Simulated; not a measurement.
# LiTi4O8, space group Cm: a conversion between chain and input file

Computed with the DFT code, driven from Python.

Notebook, run cell by cell (the value of a cell's last expression is shown):

**Cell 1**
```python
from pathlib import Path

import dft as az
```

**Cell 2**
```python
lattice = az.Lattice.of(
    (6.240567, -1.915257, 0.0),
    (6.240567, 1.915257, 0.0),
    (-1.93529, 0.0, 6.344538),
)
sites = [
    ("Li", (0.684547, 0.684547, 0.007872)),
    ("Ti", (0.805484, 0.805484, 0.715043)),
    ("Ti", (0.099221, 0.099221, 0.700013)),
    ("Ti", (0.201619, 0.201619, 0.30394)),
    ("Ti", (0.903274, 0.903274, 0.301396)),
    ("O", (0.059308, 0.059308, 0.364221)),
    ("O", (0.637883, 0.637883, 0.704327)),
    ("O", (0.143318, 0.143318, 0.005905)),
    ("O", (0.942307, 0.942307, 0.637281)),
    ("O", (0.734791, 0.734791, 0.328644)),
    ("O", (0.851939, 0.851939, 0.996502)),
    ("O", (0.264329, 0.264329, 0.647042)),
    ("O", (0.367876, 0.367876, 0.307814)),
]
crystal = az.Crystal(lattice=lattice)
for symbol, position in sites:
    crystal = crystal.atom(symbol, position)

crystal.resolved().tree()["lattice"]
```
Output:
```text
((6.240567, -1.915257, 0.0), (6.240567, 1.915257, 0.0), (-1.93529, 0.0, 6.344538))
```

**Cell 3**
```python
calculation = (
    crystal.calculation()
    .pseudopotentials("paw")
    .occupations("fermi_dirac", width=0.15)
    .functional("lda")
    .kpoints(6, 6, 4)
    .forces()
    .stress()
)
Path("written.yaml").write_text(calculation.to_yaml())
back = az.Calculation.from_yaml("written.yaml")
print(back.to_python())
print("same input:", back.to_yaml() == calculation.to_yaml())
```
Output:
```text
(
    az.Lattice.of(((6.240567, -1.915257, 0.0), (6.240567, 1.915257, 0.0), (-1.93529, 0.0, 6.344538)))
    .atom("Li", (0.684547, 0.684547, 0.007872))
    .atom("Ti", (0.805484, 0.805484, 0.715043))
    .atom("Ti", (0.099221, 0.099221, 0.700013))
    .atom("Ti", (0.201619, 0.201619, 0.30394))
    .atom("Ti", (0.903274, 0.903274, 0.301396))
    .atom("O", (0.059308, 0.059308, 0.364221))
    .atom("O", (0.637883, 0.637883, 0.704327))
    .atom("O", (0.143318, 0.143318, 0.005905))
    .atom("O", (0.942307, 0.942307, 0.637281))
    .atom("O", (0.734791, 0.734791, 0.328644))
    .atom("O", (0.851939, 0.851939, 0.996502))
    .atom("O", (0.264329, 0.264329, 0.647042))
    .atom("O", (0.367876, 0.367876, 0.307814))
    .calculation()
    .kpoints(6, 6, 4)
    .functional("lda")
    .pseudopotentials(kind="paw")
    .occupations(method="fermi_dirac", width=0.15)
    .forces()
    .stress()
)

same input: True
```

File `written.yaml` afterwards:
```yaml
crystal:
  lattice:
    - [6.240567, -1.915257, 0.0]
    - [6.240567, 1.915257, 0.0]
    - [-1.93529, 0.0, 6.344538]
  atoms:
    - { symbol: Li, position: [0.684547, 0.684547, 0.007872] }
    - { symbol: Ti, position: [0.805484, 0.805484, 0.715043] }
    - { symbol: Ti, position: [0.099221, 0.099221, 0.700013] }
    - { symbol: Ti, position: [0.201619, 0.201619, 0.30394] }
    - { symbol: Ti, position: [0.903274, 0.903274, 0.301396] }
    - { symbol: O, position: [0.059308, 0.059308, 0.364221] }
    - { symbol: O, position: [0.637883, 0.637883, 0.704327] }
    - { symbol: O, position: [0.143318, 0.143318, 0.005905] }
    - { symbol: O, position: [0.942307, 0.942307, 0.637281] }
    - { symbol: O, position: [0.734791, 0.734791, 0.328644] }
    - { symbol: O, position: [0.851939, 0.851939, 0.996502] }
    - { symbol: O, position: [0.264329, 0.264329, 0.647042] }
    - { symbol: O, position: [0.367876, 0.367876, 0.307814] }
kpoints:
  mp_grid:
    grid: [6, 6, 4]
hamiltonian:
  xc: lda
  pseudopotentials:
    kind: paw
scf:
  occupations:
    method: fermi_dirac
    width: 0.15
output:
  forces: true
  stress: true
```

The input is only written out: it wasn't run, and its settings aren't tested. The structure comes from a database and needn't be a stable phase.

Timing: the run behind this (13 atoms in its input) took 0.5 s of wall time on one thread of Arm Neoverse V1. The host was shared, so the time is rough. The program was a development build.
